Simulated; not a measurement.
# Two inputs for Ca2GeO4

Cell: a measured structure from the Crystallography Open Database (COD), ions relaxed with PBE at fixed cell.

```cif
data_Ca2GeO4
_symmetry_space_group_name_H-M 'Pnma'
_symmetry_Int_Tables_number 62
_cell_length_a 11.3919
_cell_length_b 6.7800
_cell_length_c 5.2424
_cell_angle_alpha 90.000
_cell_angle_beta 90.000
_cell_angle_gamma 90.000
loop_
_atom_site_label
_atom_site_type_symbol
_atom_site_symmetry_multiplicity
_atom_site_Wyckoff_symbol
_atom_site_fract_x
_atom_site_fract_y
_atom_site_fract_z
Ca1 Ca 4 a 0.5000 0.0000 0.5000
Ca5 Ca 4 c 0.2202 0.2500 0.5083
Ge Ge 4 c 0.4036 0.2500 0.0698
O13 O 4 c 0.4070 0.2500 0.7342
O17 O 4 c 0.5473 0.2500 0.2142
O21 O 8 d 0.3355 0.0420 0.2187
```

One atom of each set is listed.

Reference run. Computed with an electronic-structure code: DFT, PBE, plane waves and PAW, scalar-relativistic, 420 eV cutoff, Γ-centred 2×3×4 k-points, Fermi–Dirac smearing 0.02 eV.

Task: The input is changed as follows: `kpoints.mp_grid.grid`: [2, 3, 4] → [2, 2, 3]; `basis.ecutwfc`: not typed → 500 eV; `crystal.symmetry`: not typed → {detect: false}. What happens to V_zz (10²¹ V/m²) and η?

Result: 

```
site  V_zz reference  η reference  V_zz changed  η changed
 Ca1            3.35         0.87          3.34       0.87
 Ca5            2.68         0.04          2.69       0.05
  Ge           -3.91         0.71         -3.92       0.71
 O13            9.57         0.13          9.60       0.13
 O17            8.54         0.07          8.57       0.08
 O21            8.80         0.04          8.83       0.04
```

The largest change of V_zz is on O17, from 8.54 to 8.57. In the changed run the k-mesh is coarser than the standard one, yet the gradients stay close to the reference.

Cost: of two timed runs behind this (inputs of 28 atoms), the shorter needed 20 s of wall time and the longer 49 s, on 4 threads of Arm Neoverse V2. Launch command: `dft run input.yaml --threads 4 --pin off --max-ram 8192MiB --backend cpu --events-out ev --progress --plain --runs-dir out`. The hosts were shared with other jobs. The program was a development build.
